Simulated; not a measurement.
MnAu:

```
CELL_PARAMETERS angstrom
3.18872 0.00000 0.00000
0.00000 3.18872 0.00000
0.00000 0.00000 3.30986
ATOMIC_POSITIONS crystal
Au 0.00000 0.00000 0.00000
Mn 0.50000 0.50000 0.50000
```

The cell comes from a database or a generator and needn't be the stable form of this composition.

Base run:

```yaml
Program: an electronic-structure code
Functional: PBEsol
Potentials_or_basis: built-in PAW
Cutoff: "420 eV (not typed: the program's choice for these potentials)"
k_mesh: 7 × 7 × 7
Occupations: fermi-dirac, width 0.05 eV
Spin: collinear spin, ferromagnetic start
Starting_moments: "[0.0, 2.0] μB"
Fixed_moment: 2 μB
```

Its results: pressure -20.7 GPa; site moments Au -0.08; Mn +2.16 μB.

Task: The run is repeated on the same cell with these changes: fixed moment from 2 μB to 3 μB; moments at the start from [0.0, 2.0] to [0.0, 3.0]. What comes out?

Result: Pressure -15.3 GPa; site moments Au -0.06; Mn +3.13 μB.

Caveats: the total moment is fixed, so each spin has its own Fermi level; the PAW data sets come from PBE, with cores solved anew for the run's functional, which leaves a small shift of forces and pressure; the thresholds are loose for stress.

Timing: of two timed runs behind this (PBEsol single point; inputs of 2 atoms), the shorter took 4.2 s of wall time and the longer 4.6 s, on 2 threads of Arm Neoverse V1. The hosts were shared with other jobs. The program was a development build.
